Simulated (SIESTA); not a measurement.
# TaC under changes of volume

One of the cells (10.985 Å³/atom); the others are scaled copies at fixed shape and fractional positions:

```xyz
2
Lattice="0.0000 2.2230 2.2230 2.2230 0.0000 2.2230 2.2230 2.2230 0.0000" Properties=species:S:1:pos:R:3 pbc="T T T"
Ta    0.0000    0.0000    0.0000
C     2.2230    2.2230    2.2230
```

```yaml
Program: SIESTA 5.4.2
Functional: PBE
Potentials_or_basis: PseudoDojo 0.4 standard (PBE files)
Basis: TZDP (energy shift 0.01 Ry)
Grid_cutoff: 800 Ry
Energy_shift: 0.01 Ry
k_mesh: 10 × 10 × 10
Occupations: fermi-dirac, width 0.05 eV
Spin: no spin polarisation
```

```tsv
volume (Å³/atom)	energy over the lowest point (meV/atom)	pressure (GPa)
10.326	71.90	30.3
10.546	36.90	21.2
10.766	13.99	12.5
10.985	2.12	5.0
11.205	0.00	-1.6
11.425	?	?
11.645	20.09	-12.6
```

Question: What does the run at 11.425 Å³/atom give?

Answer: Energy over the lowest point 6.26 meV/atom; pressure -7.4 GPa.

Worked out: A Birch-Murnaghan fit of order 3 (a polynomial in V^(-2/3)) to the other rows has its minimum at 11.15 Å³/atom with B0 = V·E''(V) = 325 GPa and B' = 5.2. It gives 6.23 meV/atom at 11.425 Å³/atom, against the run's 6.26, and -dE/dV = -7.5 GPa, against -7.4.

Energies are extrapolated to zero smearing.

Caveats: semicore shells carry a single zeta, which can move pressures by several GPa and volumes by a few percent; the basis of atomic orbitals isn't converged, which shifts pressures, moduli and gaps.

Cost: 7 timed runs behind this (PBE single point; inputs of 2 atoms) took 89 s to 1.8 min of wall time each (median 96 s), on one thread of Arm Neoverse V1. Launch command of the longest: `siesta TaC.fdf > TaC.out 2>&1`. The hosts were shared, so the times are rough.
